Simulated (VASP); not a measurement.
# TlF (I4/mmm) in VASP: further runs, part 2 of 2

VASP 6.6.1. The steps go on from the part before.

## (3) Single point, PBEsol

The input, INCAR:

```
SYSTEM = TlF
ADDGRID  = .False.      
ALGO     = Normal         ! electronic algorithm
EDIFF    = 1E-6           ! SCF threshold, eV
ENCUT    = 250            ! plane-wave cutoff, eV
GGA      = PS             ! functional
ISIF     = 2              ! what is computed and relaxed
ISMEAR   = 0              ! smearing method
LASPH    = .True.         ! aspherical terms in the spheres
LCHARG   = .False.        ! write CHGCAR
LREAL    = .False.        ! projectors in reciprocal space
LWAVE    = .False.        ! write WAVECAR
NELM     = 100            ! most SCF steps
PREC     = Accurate       ! precision mode
SIGMA    = 0.05           ! smearing width, eV
```

The input, KPOINTS:

```
k-points
0
Gamma
  10 10 10
  0 0 0
```

The input, POSCAR:

```
TlF
1.0
   -1.9020000000      1.9020000000      3.0600000000
    1.9020000000     -1.9020000000      3.0600000000
    1.9020000000      1.9020000000     -3.0600000000
Tl F
1 1
Direct
    0.0000000000      0.0000000000      0.0000000000
    0.5000000000      0.5000000000      0.0000000000
```

Potentials or basis: VASP PAW PBE potentials, release 64 (Tl, F).

Launch:

```console
cat potpaw_PBE.64/Tl/POTCAR potpaw_PBE.64/F/POTCAR > POTCAR
mpirun -np 1 vasp_std > vasp.out
```

It took 11 s on 1 thread of AMD EPYC 9R45 (Zen 5), shared host; peak memory 0.12 GiB.

The run converged, but a check on its numbers failed (symmetry, net force, bounds or a known fault of this set-up), so they aren't taken as properties of the crystal.

Caveat: the cutoff lies under the usual one of these potentials, so the numbers hold a large basis-set error; the pressure on the cell as given is tens of GPa; the PAW data sets were made with another functional, which shifts forces and pressure a little; spin-orbit coupling is left out, which as a rule narrows the gap of such compounds by several tenths of an eV.

## (4) Single point, PBEsol

INCAR is that of step 3.

KPOINTS is that of step 3.

The input, POSCAR:

```
TlF
1.0
   -1.9020000000      1.9020000000      3.0600000000
    1.9020000000     -1.9020000000      3.0600000000
    1.9020000000      1.9020000000     -3.0600000000
Tl F
1 1
Direct
   -0.0095870000     -0.0238640000     -0.0090970000
    0.5025360000      0.5229080000     -0.0051310000
```

Launch:

```console
cat potpaw_PBE.64/Tl/POTCAR potpaw_PBE.64/F/POTCAR > POTCAR
mpirun -np 1 vasp_std > vasp.out
```

Run time: 44 s. Hardware: 1 thread of AMD EPYC 9R45 (Zen 5), shared host; peak memory 0.17 GiB.

The run converged, but a check on its numbers failed (symmetry, net force, bounds or a known fault of this set-up), so they aren't taken as properties of the crystal.

Caveat: the cutoff lies under the usual one of these potentials, so the numbers hold a large basis-set error; the cell as given lies far from equilibrium; the potentials were made for another functional, which shifts forces and pressure; spin-orbit coupling is left out, which as a rule narrows the gap of such compounds by several tenths of an eV.

## (5) Single point, PBEsol

Edit INCAR of step 4 so:

```diff
@@ -4,3 +4,3 @@
 EDIFF    = 1E-6           ! SCF threshold, eV
-ENCUT    = 250            ! plane-wave cutoff, eV
+ENCUT    = 600            ! plane-wave cutoff, eV
 GGA      = PS             ! functional
```

The input, KPOINTS:

```
k-points
0
Gamma
  7 7 7
  0 0 0
```

The input, POSCAR:

```
TlF
1.0
   -1.9020000000      1.9020000000      3.0600000000
    1.9020000000     -1.9020000000      3.0600000000
    1.9020000000      1.9020000000     -3.0600000000
Tl F
1 1
Direct
    0.0000000000      0.0000000000      0.0000000000
    0.5000000000      0.5000000000      0.0000000000
```

Potentials or basis: VASP PAW PBE potentials, release 64 (Tl, F).

Launch:

```console
cat potpaw_PBE.64/Tl/POTCAR potpaw_PBE.64/F/POTCAR > POTCAR
mpirun -np 1 vasp_std > vasp.out
```

OUTCAR:

```text
SYSTEM = TlF
   EDIFF = 1E-6
   ENCUT = 600
   GGA = PS
   ISIF = 2
   ISMEAR = 0
   LASPH = .True.
   LREAL = .False.
   NELM = 100
   PREC = Accurate

 Found     40 irreducible k-points:

 Following reciprocal coordinates:
            Coordinates               Weight
  0.000000  0.000000  0.000000      1.000000
  0.142857  0.000000  0.000000      8.000000
  0.285714  0.000000 -0.000000      8.000000
  0.428571  0.000000 -0.000000      8.000000
  0.142857  0.142857 -0.000000      8.000000
  0.285714  0.142857 -0.000000     16.000000
   k-points           NKPTS =     40   k-points in BZ     NKDIM =     40   number of bands    NBANDS=      9
   number of dos      NEDOS =    301   number of ions     NIONS =      2
   total plane-waves  NPLWV =  46656
   dimension x,y,z NGX =    36 NGY =   36 NGZ =   36
   dimension x,y,z NGXF=    72 NGYF=   72 NGZF=   72
   ions per type =               1   1
   NGX,Y,Z   is equivalent  to a cutoff of  14.69, 14.69, 14.69 a.u.
   NGXF,Y,Z  is equivalent  to a cutoff of  29.38, 29.38, 29.38 a.u.
 SYSTEM =  TlF
   PREC   = accura    normal or accurate (medium, high low for compatibility)
   ISTART =      0    job   : 0-new  1-cont  2-samecut
   ICHARG =      2    charge: 1-file 2-atom 10-const
   ISPIN  =      1    spin polarized calculation?
   LNONCOLLINEAR =      F non collinear calculations
   LSORBIT =      F    spin-orbit coupling
[... 66 lines left out ...]
      3      -1.8580      2.00000
      4      -1.8580      2.00000
      5      -1.5811      2.00000
      6       9.3039      0.00000
      7      10.8686      0.00000
      8      10.8686      0.00000
      9      11.6343      0.00000
[... 49 lines left out ...]
 k-point     6 :       0.2857    0.1429   -0.0000
  band No.  band energies     occupation
      1     -20.0464      2.00000
      2      -4.2153      2.00000
      3      -1.9862      2.00000
      4      -1.5799      2.00000
      5      -0.1345      2.00000
      6       4.5596      0.00000
      7       7.4045      0.00000
      8       8.3058      0.00000
      9      11.8328      0.00000

 [... further k-points ...]

------------------------ aborting loop because EDIFF is reached ----------------------------------------

  FORCE on cell =-STRESS in cart. coord.  units (eV):
  Direction    XX          YY          ZZ          XY          YZ          ZX
  --------------------------------------------------------------------------------------
  -------------------------------------------------------------------------------------
  Total       -0.2711683     -0.2711683     -1.0424788      0.0000000     -0.0000000      0.0000000
  in kB       -9.8117649     -9.8117649    -37.7203204      0.0000000     -0.0000000      0.0000000
  external PRESSURE =     -19.1146167 kB  Pullay stress =       0.0000000 kB

 VOLUME and BASIS-vectors are now :
 -----------------------------------------------------------------------------
  energy-cutoff  :      600.00
  volume of cell :       44.28
      direct lattice vectors                 reciprocal lattice vectors
    -1.902000000  1.902000000  3.060000000     0.000000000  0.262881178  0.163398693
     1.902000000 -1.902000000  3.060000000     0.262881178  0.000000000  0.163398693
     1.902000000  1.902000000 -3.060000000     0.262881178  0.262881178  0.000000000

 POSITION                                       TOTAL-FORCE (eV/Angst)
 -----------------------------------------------------------------------------------
      0.00000      0.00000      0.00000        -0.000000      0.000000      0.000000
      0.00000      0.00000      3.06000         0.000000     -0.000000     -0.000000
 -----------------------------------------------------------------------------------
    total drift:                                0.000000     -0.000000      0.000000

  FREE ENERGIE OF THE ION-ELECTRON SYSTEM (eV)
  ---------------------------------------------------
  free  energy   TOTEN  =        -7.9052735627 eV

  energy  without entropy=       -7.9052735627  energy(sigma->0) =       -7.90527356
```

OSZICAR:

```text
N       E                     dE             d eps       ncg     rms          rms(c)
DAV:   1     0.767081453746E+02    0.76708E+02   -0.46449E+03   720   0.103E+03
DAV:   2    -0.435359021379E+01   -0.81062E+02   -0.79101E+02  1063   0.187E+02
DAV:   3    -0.902855491881E+01   -0.46750E+01   -0.46724E+01   856   0.638E+01
DAV:   4    -0.907067275090E+01   -0.42118E-01   -0.42113E-01   799   0.619E+00
DAV:   5    -0.907147219014E+01   -0.79944E-03   -0.79944E-03   762   0.727E-01    0.566E+00
DAV:   6    -0.798278454847E+01    0.10887E+01   -0.79074E+00   723   0.233E+01    0.254E+00
DAV:   7    -0.793137583982E+01    0.51409E-01   -0.30612E-01   735   0.553E+00    0.112E+00
DAV:   8    -0.790573400216E+01    0.25642E-01   -0.99389E-02   720   0.357E+00    0.284E-01
DAV:   9    -0.790489408249E+01    0.83992E-03   -0.57743E-03   743   0.723E-01    0.853E-02
DAV:  10    -0.790533734598E+01   -0.44326E-03   -0.38408E-04   732   0.181E-01    0.639E-02
DAV:  11    -0.790527322390E+01    0.64122E-04   -0.15763E-04   741   0.145E-01    0.640E-03
DAV:  12    -0.790527356271E+01   -0.33882E-06   -0.81424E-06   752   0.271E-02
   1 F= -.79052736E+01 E0= -.79052736E+01  d E =-.799374E-15
```

stdout:

```text
POSCAR found type information on POSCAR TlF
 POSCAR found :  2 types and       2 ions
 scaLAPACK will be used
 -----------------------------------------------------------------------------
|                                                                             |
|                                                                             |
|     You enforced a specific xc type in the INCAR file but a different       |
|     I HOPE YOU KNOW WHAT YOU ARE DOING!                                     |
|                                                                             |
 -----------------------------------------------------------------------------

 LDA part: xc-table for (Slater+PW92), standard interpolation
 POSCAR, INCAR and KPOINTS ok, starting setup
 FFT: planning ... GRIDC
 FFT: planning ... GRID_SOFT
 FFT: planning ... GRID
 WAVECAR not read
 entering main loop
```

Wall time 15 s (1 thread of AMD EPYC 9R45 (Zen 5), shared host); peak memory 0.19 GiB.

The run converged, but some of its settings lie outside the range that counts as converged, so its numbers aren't taken as properties of the crystal.

Results:

- Free energy: -7.9053 eV
- Pressure: -1.9 GPa
- Band gap on the k mesh: 2.44 eV, indirect (least direct gap 2.45 eV)

Caveat: the PAW data sets were made with another functional, which shifts forces and pressure a little; spin-orbit coupling is left out, which as a rule narrows the gap of such compounds by several tenths of an eV; an odd mesh through Γ misses points on the zone boundary, where band edges often lie.

## (6) Single point, PBEsol

INCAR is that of step 5.

KPOINTS is that of step 5.

The input, POSCAR:

```
TlF
1.0
   -1.9020000000      1.9020000000      3.0600000000
    1.9020000000     -1.9020000000      3.0600000000
    1.9020000000      1.9020000000     -3.0600000000
Tl F
1 1
Direct
   -0.0095870000     -0.0238640000     -0.0090970000
    0.5025360000      0.5229080000     -0.0051310000
```

Potentials or basis: VASP PAW PBE potentials, release 64 (Tl, F).

Launch:

```console
cat potpaw_PBE.64/Tl/POTCAR potpaw_PBE.64/F/POTCAR > POTCAR
mpirun -np 1 vasp_std > vasp.out
```

It took 51 s on 1 thread of AMD EPYC 9R45 (Zen 5), shared host; peak memory 0.25 GiB.

The run converged, but some of its settings lie outside the range that counts as converged, so its numbers aren't taken as properties of the crystal.

Results:

* Free energy: -7.9103 eV
* Pressure: -1.8 GPa
* Largest force: 0.095 eV/Å
* Band gap on the k mesh: 2.46 eV, indirect (least direct gap 2.48 eV)

Caveat: the PAW data sets were made with another functional, which shifts forces and pressure a little; spin-orbit coupling is left out, which as a rule narrows the gap of such compounds by several tenths of an eV; an odd mesh through Γ misses points on the zone boundary, where band edges often lie.
